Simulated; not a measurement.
## ZnO: Li interstitial

These are results of DFT PBE, scalar-relativistic, plane waves, PAW, not measurements. Settings: 420 eV cutoff, 2×2×2 k-mesh, Gaussian smearing of 0.01 eV, collinear spin in charge 0 alone.

Host crystal, relaxed:

```yaml
crystal:
  lattice:
    - [3.27939, 0.00000, 0.00000]
    - [-1.63970, 2.84004, 0.00000]
    - [0.00000, 0.00000, 5.29323]
  atoms:
    - { symbol: Zn, position: [0.66667, 0.33333, 0.50060] }
    - { symbol: Zn, position: [0.33333, 0.66667, 0.00060] }
    - { symbol: O, position: [0.66667, 0.33333, 0.87971] }
    - { symbol: O, position: [0.33333, 0.66667, 0.37971] }
```

Supercell of 48 atoms, rows in host cell vectors: 0 2 1; -2 -2 1; 2 0 1. Atoms relax at the host's cell, keeping the symmetry that the supercell leaves at the site. The cell is small, so energies carry finite-size errors of tenths of an eV. The host's Kohn–Sham gap is 0.74 eV. Atoms are taken from and returned to the elements' standard states. Charged cells are corrected for image charges with the computed static dielectric tensor (mean 10.9) and aligned with the host's potential at far atoms (alignment terms reach 0.07 eV). No band-filling term is added, and the Fermi level counts from the host's valence band top.

Starting moments were lost in some runs.

Defect: Li interstitial set at (0.000, 0.000, 0.208) of the host cell. Before relaxation its nearest neighbours are 3 O at 2.10 Å, 3 Zn at 2.19 Å, 3 Zn at 2.44 Å.

```tsv
charge	E_f at the valence band top (eV)	over the neutral state (eV)	moment (μB)	largest move (Å)	atoms near the site
+1	-1.92	-1.66	0.00	0.20	3 O at 1.93 Å, 3 Zn at 2.45 Å, 3 Zn at 2.50 Å
0	-0.26	0.00	0.00	0.21	3 O at 1.93 Å, 3 Zn at 2.45 Å, 3 Zn at 2.50 Å
```

Among the charges computed the stable one is +1 at the valence band top and stays so across the gap. In charge 0 the extra carrier would gain by moving to a band edge of the host, so it isn't bound in the gap. In charge 0 the cell has partly filled bands: a level of the defect may be part filled, the carrier may sit in the host's bands, or levels may cross between the k points, so transitions that involve it are doubtful. Other sites of the defect weren't tried.

Cost: 3 runs of about 27 core-minutes in all, on Arm Neoverse V1 (shared hosts).